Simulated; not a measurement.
**TaRu: the effect of functional**

Crystal: TaRu.

```xyz
2
Lattice="1.6204 -2.2938 0.0000 1.6204 2.2938 0.0000 0.0000 0.0000 4.0775" Properties=species:S:1:pos:R:3 pbc="T T T"
Ta    1.6204    0.0000    2.0387
Ru    0.0000    0.0000    0.0000
```

The cell comes from a database or a generator and needn't be the stable form of this composition.

The cell isn't the ideal one: volume scaled by 0.94.

Alike in all runs:

| Quantity | Value |
| --- | --- |
| Program | unnamed code |
| Task | single point |
| Potentials or basis | built-in PAW |
| k mesh | 10 × 10 × 7 |
| Occupations | fermi-dirac, width 0.05 eV |
| Spin | no spin polarisation |

```csv
functional,cutoff,pressure (GPa)
LDA,420 eV (not typed: the program's choice for these potentials),1.4
PBEsol,420 eV (not typed: the program's choice for these potentials),?
r2SCAN,500 eV (not typed: the program's choice for these potentials),11.5
```

**Question.** What does the run with functional PBEsol give?

**Answer.** Pressure 7.2 GPa.

Caveats: the PAW data sets come from PBE, with cores solved anew for the run's functional, which leaves a small shift of forces and pressure.

Runs at the PBE level aren't shown here.

Wall time of the runs with 2 atoms in the input: LDA single point, 7.3 s; PBEsol single point, 14 s; r2SCAN single point, 18 s. They ran on 2 threads of Intel Xeon at 2.5 GHz (Skylake/Cascade Lake). This isn't a like-for-like benchmark. The hosts were shared, and the program was a development build.
